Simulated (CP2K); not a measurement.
The system is CuO.

```
Cu O
1.0
     2.99327    0.00000    0.00000
     1.49663    2.59225    0.00000
     1.49663    0.86408    4.88799
Cu O
2 2
Direct
  0.50389 0.47699 0.48801
  0.00389 0.97699 0.98801
  0.74611 0.77301 0.76199
  0.24611 0.27301 0.26199
```

The cell comes from a database or a generator and needn't be the stable form of this composition.

The cell isn't the ideal one: atoms moved 0.2 Å in one direction.

Base run:

- Program: CP2K 2026.2
- Functional: optB88-vdW
- Potentials or basis: POTENTIAL_UZH Cu GTH-PBE-q11, O GTH-PBE-q6; TZVP-MOLOPT-PBE-GTH basis
- Density cutoff: 11565 eV
- k mesh: 10 × 10 × 6
- Occupations: fermi-dirac, width 0.05 eV
- Spin: no spin polarisation

Its results: band gap on the k mesh none (metal or under the smearing width); pressure 8.6 GPa.

Question: After a change of settings the same cell gave: band gap on the k mesh none (metal or under the smearing width); pressure -12.1 GPa. Which change was it?
A. functional from optB88-vdW to HLE17
B. functional from optB88-vdW to PBEsol
C. functional from optB88-vdW to rev-vdW-DF2
D. functional from optB88-vdW to OLYP

Answer: A.

Caveats: the potentials were made for another functional, which shifts forces and pressure; the basis of atomic orbitals isn't converged, which shifts pressures, moduli and gaps; the run has no spin polarisation; semilocal functionals often make such compounds metallic where correlation or magnetic order opens a gap, which also shifts bond lengths; the potentials were made for a functional far from this one (some runs).

Timing: 7 timed runs behind this (inputs of 4 atoms) needed 3 to 6.1 min of wall time each (median 3.3 min), on 2 MPI ranks of Arm Neoverse V1. Launch command: `OMP_NUM_THREADS=1 mpirun -n 2 cp2k.psmp -i cuo_charges.inp -o cuo_charges.out`. The hosts were shared with other jobs.
